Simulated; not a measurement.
## Two inputs for BiPO4

Cell: a structure deposited in the COD, atoms as given.

```cif
data_BiPO4
_symmetry_space_group_name_H-M 'P2_1'
_symmetry_Int_Tables_number 4
_cell_length_a 4.7100
_cell_length_b 7.0600
_cell_length_c 4.8800
_cell_angle_alpha 90.000
_cell_angle_beta 96.300
_cell_angle_gamma 90.000
loop_
_atom_site_label
_atom_site_type_symbol
_atom_site_symmetry_multiplicity
_atom_site_Wyckoff_symbol
_atom_site_fract_x
_atom_site_fract_y
_atom_site_fract_z
Bi Bi 2 a 0.1750 0.0000 0.1440
P P 2 a 0.3250 0.5000 0.3100
O5 O 2 a 0.1250 0.6680 0.2200
O7 O 2 a 0.2570 0.3320 0.1080
O9 O 2 a 0.2780 0.4390 0.6070
O11 O 2 a 0.6400 0.5610 0.3000
```

One atom of each set is listed.

Reference run. Method: Kohn–Sham DFT, PBE, plane waves and PAW, scalar-relativistic, 420 eV cutoff, Γ-centred 5×3×4 k-points, Fermi–Dirac smearing 0.02 eV.

Question: The input is changed as follows: `scf.n_extra_bands`: not typed → 8. What happens to V_zz (10²¹ V/m²) and η?

Answer: 

```
site  V_zz reference  η reference  V_zz changed  η changed
  Bi          -13.31         0.25        -13.31       0.25
   P           -1.13         0.24         -1.13       0.24
  O5            7.22         0.85          7.22       0.85
  O7            7.27         0.54          7.27       0.54
  O9            7.13         0.82          7.13       0.82
 O11           -7.19         0.77         -7.19       0.77
```

All printed values agree. SCF iterations: 8 and 7.

On the reference run: At this cell the principal stresses reach 7 GPa in size with PBE, which can matter for small gradients. The largest force is 1.8 eV/Å, so the atoms aren't at the calculated equilibrium and relaxing them would move these values. Spin–orbit coupling is left out, which by the program's warning shifts gradients at and beside heavy atoms such as Bi by some per cent, and by up to a factor of two.

Cost: of two timed runs behind this (inputs of 12 atoms), the shorter needed 33 s of wall time and the longer 38 s, on one thread of Arm Neoverse V1. Launch command: `dft run input.yaml --threads 1 --pin off --max-ram 2560MiB --backend cpu --events-out ev --progress --plain --runs-dir out`. The hosts were shared, so the times are rough. The program was a development build.
